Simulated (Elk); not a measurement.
# Along the shortest TlBr bond

```
CELL_PARAMETERS angstrom
3.99991 0.00000 0.00000
0.00000 3.99991 0.00000
0.00000 0.00000 3.99991
ATOMIC_POSITIONS crystal
Tl 0.00000 0.00000 0.00000
Br 0.50000 0.50000 0.50000
```

Atoms are numbered in the order listed.

The cell is the one relaxed in the Materials Project (mp-22875), not relaxed further here; entries there can be hypothetical.

Spin–orbit coupling is left out, though it moves levels of the heavy atoms by tenths of an eV or more.

These are results of DFT, PBE, all-electron APW+lo, Dirac cores, scalar-relativistic bands (Elk 11.2.3 with local patches), not measurements.

The runs use a Γ-centred 6×6×6 k mesh, Fermi–Dirac smearing of 0.0136 eV, R·Kmax = 8 on the mean sphere radius, lmax = 10, no spin polarisation; no run of a second program bears this one out, and levels, gaps and moments can depend on Elk's basis and start.

The line runs from the nucleus of Tl1 to its nearest neighbour, Br2 or a periodic image of it, 3.464 Å away.

Sphere radii: Tl 2.80, Br 2.40 bohr.

The ELF can kink where the line crosses a sphere's surface.

Rows next to the minimum are withheld:

```json
{"x (Å)": "0.117", "density (e/Å³)": "952", "ELF": "0.34"}
{"x (Å)": "0.352", "density (e/Å³)": "38.9", "ELF": "0.32"}
{"x (Å)": "0.587", "density (e/Å³)": "8.02", "ELF": "0.66"}
{"x (Å)": "0.822", "density (e/Å³)": "1.92", "ELF": "0.48"}
{"x (Å)": "1.057", "density (e/Å³)": "0.571", "ELF": "0.36"}
{"x (Å)": "2.231", "density (e/Å³)": "0.288", "ELF": "0.74"}
{"x (Å)": "2.466", "density (e/Å³)": "0.619", "ELF": "0.80"}
{"x (Å)": "2.701", "density (e/Å³)": "1.27", "ELF": "0.52"}
{"x (Å)": "2.936", "density (e/Å³)": "3.99", "ELF": "0.21"}
{"x (Å)": "3.170", "density (e/Å³)": "54.2", "ELF": "0.78"}
```

**Question.** What are the place and value of the density minimum between the two nuclei?

**Answer.** 0.091 e/Å³, about 1.70 Å from Tl1, where the ELF is 0.09.

Run time: the Elk run behind this (2 atoms in its input) took 38 s of wall time on one thread (processor not recorded).
